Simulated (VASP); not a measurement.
TiS, 2 atoms in the cell. Symmetry: P-6m2, No. 187, hexagonal system. Conventional cell: a = 3.267 Å, b = 3.267 Å, c = 3.217 Å, α = 90.00°, β = 90.00°, γ = 120.00°. Ti (site symmetry -6m2) has 6 S at 2.48 Å as nearest neighbours. S (site symmetry -6m2) has 6 Ti at 2.48 Å as nearest neighbours. The cell comes from a database or a generator and needn't be the stable form of this composition.

* Program: VASP 6.6.1
* Task: single point
* Functional: PBE
* Potentials or basis: VASP PAW PBE potentials, release 64 (Ti_sv_GW, S_GW)
* Cutoff: 500 eV
* k mesh: 5 × 5 × 4
* Occupations: gaussian, width 0.02 eV
* Spin: no spin polarisation
* Further INCAR settings: ALGO = Normal; EDIFF = 1e-07; NBANDS = 16

Potentials or basis: VASP PAW PBE potentials, release 64 (Ti_sv_GW, S_GW).

Command:

```bash
$ cat potpaw_PBE.64/Ti_sv_GW/POTCAR potpaw_PBE.64/S_GW/POTCAR > POTCAR
$ mpirun -np 1 vasp_std > vasp.out
```

Hardware: 1 thread of Intel(R) Xeon(R) 6975P-C (Granite Rapids), with other jobs on the host.

Task: How long does it take, and how much memory?

Result: Wall time 5.8 s on 1 thread of Intel(R) Xeon(R) 6975P-C (Granite Rapids) (shared host), peak memory 0.14 GiB. Counts: scf iterations 16, k points 15.
